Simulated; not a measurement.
**TiMo under changes of volume**

One of the cells (15.989 Å³/atom); the others are scaled copies at fixed shape and fractional positions:

```
Mo Ti
1.0
     1.59357   -2.36042    0.00000
     1.59357    2.36042    0.00000
     0.00000    0.00000    4.25072
Mo Ti
1 1
Cartesian
  0.0000 0.0000 0.0000
  1.5936 0.0000 2.1254
```

The cell comes from a database or a generator and needn't be the stable form of this composition.

```yaml
Program: an electronic-structure code
Functional: r2SCAN
Potentials_or_basis: all-electron LAPW, scalar-relativistic
Cutoff: 263 eV (chosen from the basis error)
Basis_error_allowed: 0.001 eV/atom
k_mesh: 10 × 10 × 6
Occupations: fermi-dirac, width 0.05 eV
Spin: no spin polarisation
```

| volume (Å³/atom) | energy over the lowest point (meV/atom) | pressure (GPa) |
| --- | --- | --- |
| 15.030 | 23.19 | 10.2 |
| 15.350 | 7.37 | 5.8 |
| 15.669 | 0.00 | 1.7 |
| 15.989 | 0.37 | -2.0 |
| 16.309 | 7.80 | -5.3 |
| 16.629 | ? | ? |
| 16.948 | 41.31 | -11.1 |

What does the run at 16.629 Å³/atom give?

Energy over the lowest point 21.65 meV/atom; pressure -8.4 GPa.

Worked out: A Birch-Murnaghan fit of order 3 (a polynomial in V^(-2/3)) to the other rows has its minimum at 15.81 Å³/atom with B0 = V·E''(V) = 184 GPa and B' = 3.6 at fixed shape and positions, which overstates the stiffness. It gives 21.65 meV/atom at 16.629 Å³/atom, against the run's 21.65, and -dE/dV = -8.5 GPa, against -8.4.

Energies are extrapolated to zero smearing.

Timing: 7 timed runs behind this (r2SCAN single point; inputs of 2 atoms) took 30 to 33 s of wall time each (median 31 s), on one thread of Arm Neoverse V2. Launch command: `dft run input.yaml --threads 1 --pin off --max-ram 3072MiB --backend cpu --events-out ev --progress --plain --runs-dir out`. The hosts were shared, and the program was a development build.
